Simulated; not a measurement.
Runs of the program on ScS. Symmetry: Fm-3m, No. 225, cubic system. The conventional cell has a = 5.166 Å, b = 5.166 Å, c = 5.166 Å, α = 90.00°, β = 90.00°, γ = 90.00°. Around Sc (site symmetry m-3m) lie 6 S at 2.58 Å. S (site symmetry m-3m) has 6 Sc at 2.58 Å as nearest neighbours.

```tsv
task	level	potentials or basis	spin	U	cell	k mesh	cutoff (eV)	smearing	q mesh	points for each segment of the path	hubbard projectors	double counting	other keys	mesh quality	gap on the mesh (eV)	pressure (GPa)	moment (μB)	largest force (eV/Å)
electrostatic potential	wPBEh	built-in PAW	off	-	as given	5 × 5 × 5	420	gaussian 0.025 eV	-	-	-	-	kpoints.mp_grid.shift = [0.5, 0.5, 0.5]	coarse	none	(a)	-	-
phonons	RPBE+D4+U	built-in PAW	off	Sc d U = 2 eV	volume scaled by 0.88	6 × 6 × 6	420	methfessel-paxton 0.15 eV	2 × 2 × 2	8	ortho-atomic (the default)	fll (the default)	-	coarse	none	-	-	-
density of states	BLYP+D3(BJ)	JTH PAW	off	-	atoms moved at random, drawn with an rms of 0.15 Å	7 × 7 × 7	1350	methfessel-paxton 0.1 eV	-	-	-	-	hamiltonian.pseudopotentials = kind paw, source jth	not flagged	none	-0.5	-	0.97
single point	r2SCAN+rVV10	built-in PAW	collinear, program default start	-	volume scaled by 0.96	9 × 9 × 9	500	tetrahedron	-	-	-	-	-	not flagged	none	6.9	0.00	-
density of states	revPBE+U	built-in PAW earlier set	off	Sc d U = 5.3 eV	atoms moved at random, drawn with an rms of 0.02 Å	7 × 7 × 7	610	methfessel-paxton 0.1 eV	-	-	ortho-atomic	fll (the default)	-	not flagged	none	13.6	-	0.10
electric field gradients	r2SCAN+rVV10	built-in PAW	off	-	as given	9 × 9 × 9	500	gaussian 0.025 eV	-	-	-	-	-	not flagged	none	1.7	-	-
single point	r2SCAN+rVV10	built-in PAW	non-collinear, ferromagnetic start	-	as given	9 × 9 × 9	500	tetrahedron	-	-	-	-	-	not flagged	none	1.7	0.00	-
```

**Question.** Fill in the values left out.

**Answer.** (a) 1.6.

Caveats: some runs use coarse meshes; the PAW data sets come from PBE, with cores solved anew for the run's functional, which leaves a small shift of forces and pressure (some runs); pairwise dispersion overbinds metals, which lowers pressure and volume (some runs); U without spin polarisation on a metal has little footing (some runs); the magnetic or orbital state may not be the lowest (some runs); with tetrahedron occupations forces and stress needn't match the slope of the energy (some runs); the run breaks the cell's symmetry a little (some runs); the thresholds are loose for stress (some runs).

A gap of «none» marks a metal or a gap under the smearing width.

Runs at the PBE level aren't shown here.

Time and hardware: 7 timed runs behind this took 5.1 s to 1.9 min of wall time each (median 31 s), on one thread of Arm Neoverse V1. Of these: RPBE+D4+U phonon run, 21 s. Launch command: `dft run input.yaml --threads 1 --pin off --max-ram 2560MiB --backend cpu --events-out ev --progress --plain --runs-dir out`. The hosts were shared with other jobs. The program was a development build.
